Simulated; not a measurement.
Na2Au

Level of theory: DFT, PBE with spin–orbit coupling, two-component spinors; plane waves to 420 eV with PAW datasets, 6×6×6 k-mesh, Gaussian smearing of 0.05 eV; PAW files: the program's generated set soft_2.

```
Na Au
1.0
    -3.71860    3.71860    2.78386
     3.71860   -3.71860    2.78386
     3.71860    3.71860   -2.78386
Na Au
4 2
Direct
  0.17246 0.67246 0.84493
  0.67246 0.82754 0.50000
  0.82754 0.32754 0.15507
  0.32754 0.17246 0.50000
  0.75000 0.75000 0.00000
  0.25000 0.25000 0.00000
```

The chain of runs began from a cell as deposited in COD, expanded in volume.

The run above is the reference. The same cell was run again with other input settings; several of them aren't fit for production, so the rows show the settings' effect and aren't properties of the material.

| keys changed | outcome | ΔE (meV/atom) | P (GPa) | gap on the mesh (eV) | cell moment (μB) | largest force component (eV/Å) | SCF iterations | rough core-seconds | new warnings |
| --- | --- | --- | --- | --- | --- | --- | --- | --- | --- |
| none (reference) | converged | 0.0 | 0.0 | metal | 0.00 (no moment typed) | 0.001 | – | – | – |
| scf.occupations.width: 0.05 → null; scf.occupations.method: "gaussian" → "tetrahedron_uncorrected" | converged | 22.9 | 0.0 | metal | 0.00 (no moment typed) | 0.009 | 11 | 110 | band table not solved further |
| basis.ecutwfc: 420 → "44.1 Ry" | converged | -0.9 | 0.0 | metal | 0.00 (no moment typed) | 0.001 | 12 | 140 | – |
| basis.ecutrho_ratio: 4 → 9; basis.ecutwfc: 420 → "22.0 Ry"; accuracy: "low" | converged | 71.2 | 0.0 | metal | 0.00 (no moment typed) | 0.002 | 12 | 100 | cutoff below recommended |
| accuracy: "medium"; scf.occupations.method: "gaussian" → "fermi_dirac"; scf.occupations.width: 0.05 → 0.2; scf.lower_state_search: "standard" | converged | -1.4 | 0.1 | metal | 0.00 (no moment typed) | 0.008 | 11 | 80 | – |
| scf.mixing.algorithm: "broyden"; scf.mixing.beta: 0.05; scf.mixing.ndim: 16 | converged | 0.0 | 0.0 | metal | 0.00 (no moment typed) | 0.001 | 21 | 130 | – |

ΔE is the energy with the smearing extrapolated to zero. It is left out where the change alters the Hamiltonian or the spin treatment. The varied runs start from atomic densities (corrected by the program's trained start where that serves), with the default search for lower states unless a row changes it.

**Question.** What happens with these changes: scf.occupations.width: 0.05 → null; scf.occupations.method: "gaussian" → "tetrahedron_uncorrected"; scf.n_extra_bands: 8?

**Answer.** outcome converged, ΔE (meV/atom) 22.9, P (GPa) 0.0, gap on the mesh (eV) metal, cell moment (μB) 0.00 (no moment typed), largest force component (eV/Å) 0.009, SCF iterations 11, rough core-seconds 100, new warnings band table not solved further.

3 further runs (cut off, refused for memory, with changed atoms or starts, or in doubt) are left out.

Hardware used for the timed runs behind this: 4 threads of Arm Neoverse V1. The hosts were shared with other jobs. The program was a development build.
